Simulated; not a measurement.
**MgCl2 single point**

input.yaml

```yaml
crystal:
  lattice:
    - [3.653323, 0.0, 0.0]
    - [-1.826662, 3.163872, 0.0]
    - [0.0, 0.0, 5.94706]
  atoms:
    - { symbol: Cl, position: [0.3333, 0.6667, 0.23] }
    - { symbol: Cl, position: [0.6667, 0.3333, 0.77] }
    - { symbol: Mg, position: [0.0, 0.0, 0.0] }
  symmetry: { tolerance: 0.0003 }
kpoints:
  mp_grid: { grid: [8, 8, 5], shift: [0, 0, 0] }
  band_path:
    path:
      - [0.0, 0.0, 0.0]
      - [0.5, 5.0e-08, 0.0]
      - [0.33333333, 0.33333338, 0.0]
      - [0.0, 0.0, 0.0]
      - [0.0, 0.0, 0.5]
      - [0.5, 5.0e-08, 0.5]
      - [0.33333333, 0.33333338, 0.5]
      - [0.0, 0.0, 0.5]
      - [0.5, 5.0e-08, 0.5]
      - [0.5, 5.0e-08, 0.0]
      - [0.33333333, 0.33333338, 0.5]
    npoints: 6
magnetization:
  spin_polarized: false
scf:
  occupations: { method: fermi_dirac, width: 0.0304 }
  lower_state_search: "off"
  max_iter: 200
hamiltonian:
  pseudopotentials: { kind: paw }
  xc: pbe
basis:
  ecutwfc: 420
  fft_grid_basis: typed
output:
  forces: true
  stress: true
  eigenvalues: true
  bader: true
  populations: true
  elf: true
  write_potential: true
  volumetric_format: npy
  dos:
    e_range: [-12, 8]
    de: 0.05
    projected: { site_lists: { Cl: [Cl], Mg: [Mg] } }
checkpoint:
  read: saved_state
```

The run starts from an earlier solution of this cell. 

Excerpt of what it printed:

```
Warning: the atoms were moved onto the symmetric positions of the space group found under crystal.symmetry.tolerance 3.0e-4 (fractional; no operation is sought that the atoms, as they stand in a round, miss by more than twice it, and no atom is moved by as much as it), and the run uses the moved positions.
Pseudopotentials: kind: paw
Pseudopotential: Cl, paw, valence charge 7, recommended cutoff 420 eV (normal), Cl.paw
Pseudopotential: Mg, paw, valence charge 10, recommended cutoff 420 eV (normal), Mg.paw
Functional definition: PBE
  exchange = pbe_x(kappa = kappa, mu = beta*pi^2/3)
  correlation = pbe_c(beta = beta)
Crystal: 3 atoms, lattice volume = 68.740 Å³
Basis set: ecut = 420 eV, 1315 PW (Γ), exchange–correlation on 50×50×80 points (8 copies of the dense FFT grid, shifted against one another)
Bands: 16, of which v1, the nominal top of the filled ones, is band 12 counted from 1 (11 counted from 0)
Symmetry: 12 space group operations
Space group: P-3m1 (ITA 164), of the structure as read, at distance tolerance 1.2e-3 Å
k-points: 40 of 320
Initial density: read from a saved state, or passed on in memory by an earlier SCF of this step, an earlier step, the calling program or the single point that the run made first
Functional: x = pbe(κ = 0.804, μ = 0.2195), c = pbe(β = 0.0667)
SCF iter   1: F=—  Δρ=3.14e-4  dr2=1.11e-4
SCF iter   2: F=—  Δρ=1.35e-4  dr2=1.35e-5
SCF iter   3: F=—  Δρ=4.56e-5  dr2=1.30e-6
SCF iter   4: F=-4088.3873 eV  Δρ=5.02e-6  dr2=9.24e-9
Free energy (F): -4088.3873 eV
Harris-Foulkes:  -4088.3873 eV  (|F-HF|=2.40e-8)
Internal energy: -4088.3873 eV  (E = F + TS)
E sigma→0 (E₀):  -4088.3873 eV
Fermi energy:    4.6574 eV
--- Per-component energies (eV) ---
  E_band       = -414.0930
  E_kinetic    = 400.1619
  E_local      = -2447.9181  (includes V_loc(G=0)·N_el)
  E_nonlocal   = 152.0800
  E_hartree    = 893.5477
  E_xc         = -244.3994
  E_vxc        = -282.9720  (∫ρ·V_xc dr)
  E_paw        = -1611.4159  (= ΣΔE_a)
  E_vpaw       = -22.5399  (= ΣTr[D̂ρ^β])
  E_aug_tail   = 0.0002  (compensation charges beyond the density's cutoff)
  E_ewald      = -1230.4438
  E_smearing   =  0.0000  (= −TS)
--- Forces (eV/Å), atoms counted from 1 ---
  atom   1  Cl     0.0000     0.0000     0.0102
  atom   2  Cl     0.0000     0.0000    -0.0102
  atom   3  Mg     0.0000     0.0000     0.0000
--- Stress (GPa, compression-positive) ---
        0.8848       0.0000       0.0000
        0.0000       0.8848       0.0000
        0.0000       0.0000       1.2405
  P = ⅓ Tr σ = 1.0034 GPa (10.034 kbar)
--- Löwdin populations: 3 sites ---
  site symbol       q [e]
     0     Cl      7.6659
     1     Cl      7.6659
     2     Mg      8.5065
  spilling = 0.0067 (of n_electrons = 24.0000)
--- Bader charges: 3 sites ---
  site symbol  charge [e]  shift [e]
     0     Cl     -0.8525     0.0007
     1     Cl     -0.8525     0.0007
     2     Mg      1.7049     0.0014
```

Absolute energies hang on the potentials; compare differences alone.

Origin: a database entry at a rescaled volume.

Cost: the run behind this (3 atoms in its input) took 13 s (wall time) on one thread (processor not recorded). The program was a development build.
